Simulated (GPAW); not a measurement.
# MoW in GPAW: the effect of strain uniaxial z

Crystal: MoW.

```
CELL_PARAMETERS angstrom
1.57928 -2.23430 0.00000
1.57928 2.23430 0.00000
0.00000 0.00000 4.30713
ATOMIC_POSITIONS crystal
W 0.50000 0.50000 0.50000
Mo 0.00000 0.00000 0.00000
```

The cell comes from a database or a generator and needn't be the stable form of this composition.

Alike in all runs:

```yaml
Program: GPAW 26.7.0
Task: single point
Functional: PBEsol
Potentials_or_basis: PAW data sets generated in the run's folder for this functional
Cutoff: 600 eV
Basis: pw
k_mesh: 9 × 9 × 5
Occupations: fermi-dirac, width 0.05 eV
Spin: no spin polarisation
Maxiter: 150
```

Problem. One run gave: pressure -16.0 GPa. Which strain uniaxial z did it use?
A. 0
B. 0.01
C. -0.02
D. 0.04
E. -0.01

Solution. D.

```csv
strain uniaxial z,pressure (GPa)
-0.04,5.5
-0.02,-1.0
-0.01,-3.9
0,-6.6
0.01,-9.2
0.02,-11.6
0.04,-16.0
```

Caveats: the density grid can change from cell to cell, which puts small steps into energies and stress.

Timing: 7 timed runs behind this (PBEsol single point; inputs of 2 atoms) took 30 to 35 s of wall time each (median 33 s), on one thread of Arm Neoverse V2. The hosts were shared with other jobs.
